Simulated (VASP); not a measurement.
A run of VASP 6.6.1:

File INCAR:

```
SYSTEM = MnSn3
  ALGO = Normal
  EDIFF = 1E-7
  ENCUT = 520
  GGA = PE
  ISIF = 2
  ISMEAR = -1
  ISPIN = 2
  LASPH = .TRUE.
  LCHARG = .TRUE.
  LELF = .TRUE.
  LMAXMIX = 4
  LORBIT = 11
  LREAL = .FALSE.
  LVHAR = .TRUE.
  LWAVE = .FALSE.
  MAGMOM = 0 0 0 0 0 0 4 4
  NBANDS = 69
  NELM = 150
  PREC = Accurate
  SIGMA = 0.05
```

Contents of KPOINTS:

```
k-points
0
G
  5 5 5
  0 0 0
```

POSCAR

```
MnSn3
1.0
    6.4392643440      0.0000000000      0.0000000000
   -3.2196321720      5.5765665036      0.0000000000
    0.0000000000      0.0000000000      5.4641650000
Sn Mn
6 2
Direct
    0.3487660000      0.1740020000      0.7454980000
    0.8304410000      0.1763120000      0.7474570000
    0.8361370000      0.6622070000      0.7532380000
    0.6534660000      0.8210260000      0.2515580000
    0.1669370000      0.8240710000      0.2443190000
    0.1637030000      0.3413090000      0.2574190000
    0.6657070000      0.3316990000      0.2476720000
    0.3382640000      0.6656020000      0.7459540000
```

Potentials or basis: VASP PAW PBE potentials, release 64 (Sn_d, Mn_pv).

The run is started by

```bash
$ cat potpaw_PBE.64/Sn_d/POTCAR potpaw_PBE.64/Mn_pv/POTCAR > POTCAR
$ mpirun -np 1 vasp_std > vasp.out
```

Hardware: 1 thread of Intel(R) Xeon(R) 6975P-C (Granite Rapids) (shared host).

How long does it take, and how much memory?

It took 29 min on 1 thread of Intel(R) Xeon(R) 6975P-C (Granite Rapids), with other jobs on the host, peak memory 1.1 GiB. Counts: scf iterations 20, k points 63.
